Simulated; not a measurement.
The system is YSb.

```
Sb Y
1.0
     0.00000    3.09500    3.09500
     3.09500    0.00000    3.09500
     3.09500    3.09500    0.00000
Sb Y
1 1
Direct
  0.00000 0.00000 0.00000
  0.50000 0.50000 0.50000
```

```yaml
Program: an electronic-structure code
Task: relaxation of cell and atoms
Functional: PBEsol
Dispersion: D3(BJ)
Potentials_or_basis: all-electron LAPW, scalar-relativistic
Basis_error_allowed: 0.001 eV/atom
k_mesh: 8 × 8 × 8
Occupations: fermi-dirac, width 0.05 eV
Spin: no spin polarisation
```

At the start: volume 29.65 Å³/atom.

Q: Where does the relaxation end?

A: Over 5 steps the energy falls by 32.5 meV/atom and the volume is 27.52 Å³/atom (-7.2 %); space group Fm-3m (No. 225, to 0.05 Å).

The path:
```csv
step,energy change (eV),largest force (eV/Å),volume (Å³)
1,0.0000,0.0000,59.29
2,-0.0216,0.0000,51.87
3,-0.0645,0.0000,55.36
4,-0.0650,0.0000,55.04
5,-0.0650,0.0000,55.04
```

Final structure:
```cif
data_structure
_symmetry_space_group_name_H-M 'P 1'
_symmetry_Int_Tables_number 1
_cell_length_a 4.2696
_cell_length_b 4.2696
_cell_length_c 4.2696
_cell_angle_alpha 60.000
_cell_angle_beta 60.000
_cell_angle_gamma 60.000
_cell_volume 55.04
loop_
_atom_site_label
_atom_site_type_symbol
_atom_site_fract_x
_atom_site_fract_y
_atom_site_fract_z
_atom_site_occupancy
Sb1 Sb 0.00000 0.00000 0.00000 1
Y1 Y 0.50000 0.50000 0.50000 1
```

Cost: the PBEsol+D3(BJ) cell relaxation behind this (2 atoms in its input) took 20 s (wall time) on one thread of Intel Xeon Platinum 8488C (Sapphire Rapids), with a peak memory of 0.36 GiB. Launch command: `dft run input.yaml --threads 1 --pin off --max-ram 3072MiB --backend cpu --events-out ev --progress --plain --runs-dir out`. The host was shared with other jobs. The program was a development build.
